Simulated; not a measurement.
## Fixed-spin-moment curve of ScFe2

System: ScFe2, an experimental structure (space group Fd-3m); the cell holds 6 atoms. The computed pressure is over 10 GPa in size, so the cell is far from the computed equilibrium volume. Source: COD entry 1523284; it may be a high-temperature, high-pressure or metastable form.

```
CELL_PARAMETERS angstrom
0.00000 3.51950 3.51950
3.51950 0.00000 3.51950
3.51950 3.51950 0.00000
ATOMIC_POSITIONS crystal
Sc 0.50000 0.50000 0.50000
Sc 0.75000 0.75000 0.75000
Fe 0.12500 0.12500 0.12500
Fe 0.62500 0.12500 0.12500
Fe 0.12500 0.12500 0.62500
Fe 0.12500 0.62500 0.12500
```

Atoms are numbered from 1 in the order listed.

Theory: DFT, PBEsol, PAW, plane waves, scalar-relativistic.

- Plane-wave cutoff: 420 eV
- k-point mesh: 6×6×6 (Γ-centred)
- Occupations: Fermi–Dirac smearing, 0.1 eV

Site moments are integrals over atomic spheres and don't add up to the total.

For a metal this mesh leaves errors of several meV/atom.

Each run fixes N↑ − N↓ and starts with that moment spread in parallel over the Fe atoms; no search for lower states follows. F is the free energy per cell, and F(lowest) that of the lowest run, the runs with a free moment included. A row is the solution that its start led to, not a proven minimum at that M. The run at M = 0 starts without moments and gives the spin-unpolarised solution; a state with cancelling moments wasn't tried, and may lie lower. The program warns that the SCF threshold is loose for stress, so pressures can be off by 0.1 GPa or more.

The run at M = 4.80 μB took 8.1 s on 2 threads of AMD EPYC 7R43 64-Core Processor, with other jobs on the host, peak memory 0.51 GiB.

```json
{"fixed M (μB/cell)": "0.00", "F − F(lowest) (meV/cell)": "790", "moments of Sc1 Sc2 Fe3 Fe4 Fe5 Fe6 (μB)": "0.00 0.00 0.00 0.00 0.00 0.00", "pressure (GPa)": "-16.9"}
{"fixed M (μB/cell)": "1.20", "F − F(lowest) (meV/cell)": "711", "moments of Sc1 Sc2 Fe3 Fe4 Fe5 Fe6 (μB)": "-0.16 -0.16 0.46 0.46 0.46 0.46", "pressure (GPa)": "-16.5"}
{"fixed M (μB/cell)": "2.40", "F − F(lowest) (meV/cell)": "510", "moments of Sc1 Sc2 Fe3 Fe4 Fe5 Fe6 (μB)": "-0.29 -0.29 0.88 0.88 0.88 0.88", "pressure (GPa)": "-15.5"}
{"fixed M (μB/cell)": "3.60", "F − F(lowest) (meV/cell)": "251", "moments of Sc1 Sc2 Fe3 Fe4 Fe5 Fe6 (μB)": "-0.37 -0.37 1.26 1.26 1.26 1.26", "pressure (GPa)": "-14.1"}
{"fixed M (μB/cell)": "4.80", "F − F(lowest) (meV/cell)": "47", "moments of Sc1 Sc2 Fe3 Fe4 Fe5 Fe6 (μB)": "-0.40 -0.40 1.58 1.58 1.58 1.58", "pressure (GPa)": "-12.3"}
{"fixed M (μB/cell)": "6.00", "F − F(lowest) (meV/cell)": "7", "moments of Sc1 Sc2 Fe3 Fe4 Fe5 Fe6 (μB)": "-0.40 -0.40 1.86 1.86 1.86 1.86", "pressure (GPa)": "-9.9"}
{"fixed M (μB/cell)": "7.20", "F − F(lowest) (meV/cell)": "143", "moments of Sc1 Sc2 Fe3 Fe4 Fe5 Fe6 (μB)": "-0.35 -0.35 2.08 2.08 2.08 2.08", "pressure (GPa)": "-7.3"}
{"fixed M (μB/cell)": "8.40", "F − F(lowest) (meV/cell)": "458", "moments of Sc1 Sc2 Fe3 Fe4 Fe5 Fe6 (μB)": "-0.25 -0.25 2.25 2.25 2.25 2.25", "pressure (GPa)": "-4.6"}
{"fixed M (μB/cell)": "9.60", "F − F(lowest) (meV/cell)": "962", "moments of Sc1 Sc2 Fe3 Fe4 Fe5 Fe6 (μB)": "-0.08 -0.08 2.37 2.37 2.37 2.37", "pressure (GPa)": "-2.1"}
```

The lowest fixed-moment run is the one at M = 6.00 μB (7 meV). With the constraint released: “parallel moments, free total moment [Fe3 4.00, Fe4 4.00, Fe5 4.00, Fe6 4.00 μB]” ends at 5.66 μB, 0 meV; “parallel moments scaled by 0.1, free total moment [Fe3 0.40, Fe4 0.40, Fe5 0.40, Fe6 0.40 μB]” ends at 5.66 μB, 0 meV. No free run was started from opposed moments.
